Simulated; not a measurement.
## Calculated XPS core lines for BN

Cell: a computed structure from the Materials Project (it need not be an observed phase), atoms as given, repeated to a supercell; a hole's nearest image is 5.1 Å away.

Space group P6_3mc (No. 186); a = 2.5539, c = 4.2269 Å, γ = 120.00°.

| site | Wyckoff | site symmetry | x | y | z |
| --- | --- | --- | --- | --- | --- |
| B1 | 2b | 3m. | 0.6667 | 0.3333 | 0.0003 |
| N17 | 2b | 3m. | 0.6667 | 0.3333 | 0.3747 |

One atom of each set is listed; the run and its k-mesh use a cell of 32 atoms with edges of 5.11, 5.11, 8.45 Å.

The numbers come from a DFT calculation (PBE, plane waves and PAW, scalar-relativistic, 420 eV cutoff, Γ-centred 4×4×3 k-points, fixed occupations).

Each value is a total-energy difference between the cell with one core hole and the ground state (ΔSCF), counted from the top of the valence band. The cell with the hole is spin-polarised, as the shell with the hole is left with one unpaired spin. The periodic images are corrected with the calculated ε∞ = 4.57, 4.57, 4.73.

**Question.** What binding energies does the calculation give for B 1s, N 1s?

**Answer.** 

```tsv
line	atom	first shell	E_B (eV)
B 1s	1	4 N at 1.57–1.58 Å	188.8
N 1s	17	4 B at 1.57–1.58 Å	396.7
```

Absolute PBE values can be off by an eV or more. Multiplets, satellites and widths aren't calculated.

Timing: a run of the calculation behind this (32 atoms in its input) took 94 s on one thread of Arm Neoverse V2. The command was `dft run input.yaml --threads 1 --pin off --max-ram 2560MiB --backend cpu --events-out ev --progress --plain --runs-dir out`. The host was shared with other jobs. The program was a development build.
